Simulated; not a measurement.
# Notes on a calculation: TlF

Method: r²SCAN, scalar-relativistic; no spin polarisation; PAW, 500 eV, 8×8×8 k-mesh, Gaussian smearing of 0.05 eV. The datasets are the program's generated set soft_2.

The chain of runs began from a cell as deposited in COD, expanded in volume. The relaxation changed the space group from Fmmm to I4/mmm (read at 0.02 Å), so the results may not describe the measured structure. At a tolerance of 0.15 Å the relaxed cell reads as Fm-3m. The database's entry of this formula in the relaxed cell's space group, I4/mmm, not the entry of the start, has axes of 3.804 × 3.804 × 6.120 Å and 22.14 Å³/atom (1970), the relaxed one 3.940 × 3.940 × 5.554 Å and 21.56.

The start:

```cif
data_structure
_symmetry_space_group_name_H-M 'P 1'
_symmetry_Int_Tables_number 1
_cell_length_a 4.1112
_cell_length_b 4.0070
_cell_length_c 3.7884
_cell_angle_alpha 63.586
_cell_angle_beta 60.797
_cell_angle_gamma 55.616
_cell_volume 43.70
loop_
_atom_site_label
_atom_site_type_symbol
_atom_site_fract_x
_atom_site_fract_y
_atom_site_fract_z
_atom_site_occupancy
Tl1 Tl 0.00000 0.00000 0.00000 1
F1 F 0.50000 0.50000 0.50000 1
```

The first steps of the search for zero pressure:

```tsv
run	level	k-mesh	kind	V (Å³/atom)	P (GPa)	gap on the mesh (eV)
1	PBE, 420 eV	6×6×6	cell and atoms relaxed	22.98	0.0	2.25
```

Question: At which volume does r²SCAN reach zero pressure?

Answer: 21.56 Å³/atom, about 1.3 % under the start.

The steps that followed:

```tsv
run	level	k-mesh	kind	V (Å³/atom)	P (GPa)	E − E(final) (meV/atom)	gap on the mesh (eV)
2	r²SCAN	8×8×8	shape and atoms relaxed, volume fixed	22.98	-2.1	10.1	2.59
3	r²SCAN	8×8×8	shape and atoms relaxed, volume fixed	22.66	-1.7	6.2	2.54
4	r²SCAN	8×8×8	shape and atoms relaxed, volume fixed	21.53	0.1	0.0	2.37
5	r²SCAN	8×8×8	shape and atoms relaxed, volume fixed	21.56	0.0	0.0	2.38
```

The cell is relaxed to zero pressure at this level.

The final structure (symmetry read at 0.01 Å). It takes space group I4/mmm (No. 139, tetragonal). Conventional cell: a = 3.940 Å, b = 3.940 Å, c = 5.554 Å, α = 90.00°, β = 90.00°, γ = 90.00°. Tl (site symmetry 4/mmm) has 6 F at 2.78 to 2.79 Å as nearest neighbours. F (site symmetry 4/mmm) is surrounded by 6 Tl at 2.78 to 2.79 Å. (Shells end 15 % past the nearest neighbour.)

- At the final geometry the gap, band path included, is 2.38 eV.
- The equation of state gives B0 = 39 GPa and B0′ = 5.1.
- The elastic tensor is positive definite (smallest eigenvalue 5.6 GPa).
- Against the elements' standard states, run alike and uncorrected, the formation energy is -1.82 eV/atom.
- The runs in the table took roughly 0.7 core-minutes.

**What lies behind the numbers.**

Within 0.6 eV of the edges the projected states are 53 % F 2p at the top of the valence band and 87 % Tl 6p at the bottom of the conduction band. The valence edge mixes anion p with metal states, so the bond is partly covalent and the gap isn't a plain transfer from F to Tl.

Bader charges against formal ones: Tl +0.83 (+1), F −0.83 (−1). The cations give up 83 % of the formal charge; Bader charges stay under formal ones because the anions' density reaches into the cations' basins, though a share this high marks a strongly ionic bond.

Semilocal functionals underestimate band gaps, commonly by a third or more. For elements this heavy, spin–orbit coupling would shift levels and gaps; it isn't included here.
